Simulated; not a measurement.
ZrB: strain and displacement

```
CELL_PARAMETERS angstrom
0.00000 2.32500 2.32500
2.32500 0.00000 2.32500
2.32500 2.32500 0.00000
ATOMIC_POSITIONS crystal
Zr 0.00000 0.00000 0.00000
B 0.50000 0.50000 0.50000
```

Atom numbers follow the list: Zr1, B2.

The conventional cell has a = 4.650 Å, b = 4.650 Å, c = 4.650 Å, α = 90.00°, β = 90.00°, γ = 90.00°. Zr (atom 1) is surrounded by 6 B at 2.33 Å. B (atom 2) has 6 Zr at 2.33 Å as nearest neighbours.

The geometry is COD entry 9008776, unchecked; take it as a test cell.

Spin polarisation is left out, and whether a magnetic state lies lower isn't shown here.

Computed with an electronic-structure code, DFT, PBE, all-electron LAPW, scalar-relativistic.

Settings: a Γ-centred 14×14×14 k mesh, Fermi–Dirac smearing of 0.05 eV, basis error target 0.25 meV/atom, no spin polarisation.

The unchanged cell is at 34.8 GPa.

In a metal, stresses and small energies carry noise from the k mesh.

x, y and z are the Cartesian axes of the cell as listed; fractional coordinates follow a strain, and an engineering shear is twice the off-diagonal strain component.

Question: One change gave: energy change under 1 meV/atom; stress change (xx, yy, zz, yz, xz, xy) 0.01, 0.01, 0.00, 0.00, 0.00, 0.86 GPa, compression positive. Which change was it?
A. z strained by -1.5 % at fixed volume
B. atom 2 (B) moved by (0.0462, 0.0462, 0.0462) Å
C. xy engineering shear strain of -1.5 %

Answer: C. For z strained by -1.5 % at fixed volume: energy change +7 meV/atom; stress change (xx, yy, zz, yz, xz, xy) -3.63, -3.63, 7.66, 0.00, 0.00, 0.00 GPa, compression positive. For atom 2 (B) moved by (0.0462, 0.0462, 0.0462) Å: energy change +16 meV/atom; stress change (xx, yy, zz, yz, xz, xy) 0.37, 0.37, 0.37, -0.31, -0.31, -0.31 GPa, compression positive; change of the force on B2 (-0.471, -0.471, -0.471) eV/Å.

Question: What force constant does this one finite step give for B2 along its displacement (all its periodic images move with it)?

Answer: k = −ΔF·u/|u|² = 10.20 eV/Å², so the force pulls the atom back.

Time and hardware: 4 timed runs behind this (inputs of 2 atoms) took 20 to 77 s of wall time each, on one thread (processor not recorded). The program was a development build.
